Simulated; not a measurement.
LuF3 (P-3m1) from a database of computed structures, relaxed with r2SCAN. The symmetry is P-3m1 (No. 164, trigonal); conventional cell a = 3.866 Å, c = 4.268 Å, 13.81 Å³ an atom. Lu has 8 F at 2.13–2.28 Å; F has 3 Lu at 2.28 Å; F has 2 Lu at 2.13 Å.

```
CELL_PARAMETERS angstrom
3.86597 0.00000 0.00000
-1.93298 3.34803 0.00000
0.00000 0.00000 4.26754
ATOMIC_POSITIONS crystal
Lu 0.00000 0.00000 0.50000
F 0.33333 0.66667 0.60951
F 0.66667 0.33333 0.39049
F 0.00000 0.00000 0.00000
```

The questions ask for values computed with an electronic-structure code on this geometry. No spin polarisation and no zero-point or thermal motion.

Given (12×12×6 mesh): With PBE the valence top lies at K and the conduction bottom at Γ, 6.79 eV higher; the smallest vertical gap, at Γ, is 6.97 eV.

Problem. Estimate the gap with HSE06 on 6×6×4.

Solution. With HSE06 the valence top lies at K and the conduction bottom at Γ, 9.43 eV higher; the smallest vertical gap, at Γ, is 9.63 eV. The gap differs by +2.64 eV from PBE's.

Problem. What does DDH-PBE0 give for the gap (6×6×4 mesh)?

Solution. The DDH-PBE0 gap is indirect, 12.16 eV (M to Γ), below the direct gap of 12.36 eV at Γ. The share of exact exchange is 0.409. The gap differs by +5.37 eV from PBE's.

Problem. Roughly how does the cost of the HSE06 run (6×6×4) compare with r2SCAN's (12×12×6)?

Solution. About 6 times as much (2.4 core-minutes against 23 core-seconds, on 2 threads of Arm Neoverse V2, with other jobs on the host).

Problem. What are ε∞ and the Born charges with r2SCAN?

Solution. ε∞: 2.34 in all directions. Born charges, averaged over directions: Lu +3.77, F -1.28 to -1.24 e.

Spin-orbit coupling is left out.

The meshes of the hybrids are coarse, so their gaps aren't converged to the digits shown.
